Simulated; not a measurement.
Wires are cut from relaxed bulk ScAs (Fm-3m, 20.62 Å³/atom, gap on the mesh 0.00 eV); atoms and period are relaxed, and energies count from that bulk.

All numbers below come from DFT PBE, scalar-relativistic, plane waves, PAW.

Settings: cutoff 420 eV, Γ-centred mesh 1×1×10 on the computed 8-atom cell, Gaussian smearing of 0.05 eV; no spin polarisation.

Start ([001] wire, 8 host atoms a period):

```
CELL_PARAMETERS angstrom
11.70000 0.00000 0.00000
0.00000 12.00000 0.00000
0.00000 0.00000 5.48399
ATOMIC_POSITIONS crystal
Sc 0.61718 0.61425 0.00000
As 0.38282 0.61425 0.00000
Sc 0.61718 0.38575 0.50000
As 0.38282 0.38575 0.50000
Sc 0.38282 0.61425 0.50000
As 0.61718 0.61425 0.50000
Sc 0.38282 0.38575 0.00000
As 0.61718 0.38575 0.00000
```

Q: Relax it.

A: The free energy falls by 161 meV/atom.

* excess energy (eV per host atom): 0.666
* line energy (eV/Å): 1.023
* period (Å): 5.210
* gap on the mesh (eV): 0.38

Relaxed structure:
```xyz
8
Lattice="11.7000 0.0000 0.0000 0.0000 12.0000 0.0000 0.0000 0.0000 5.2101" Properties=species:S:1:pos:R:3 pbc="T T T"
Sc    7.0435    7.1936    0.0000
As    4.3717    7.4783    0.0000
Sc    7.0435    4.8064    2.6050
As    4.3717    4.5217    2.6050
Sc    4.6565    7.1936    2.6050
As    7.3283    7.4783    2.6050
Sc    4.6565    4.8064    0.0000
As    7.3283    4.5217    0.0000
```

Each run keeps its start's symmetry and one magnetic start, so lower states can exist.

It took 24 s on 4 threads of Intel(R) Xeon(R) 6975P-C (Granite Rapids), on a shared host, peak memory 1.6 GiB.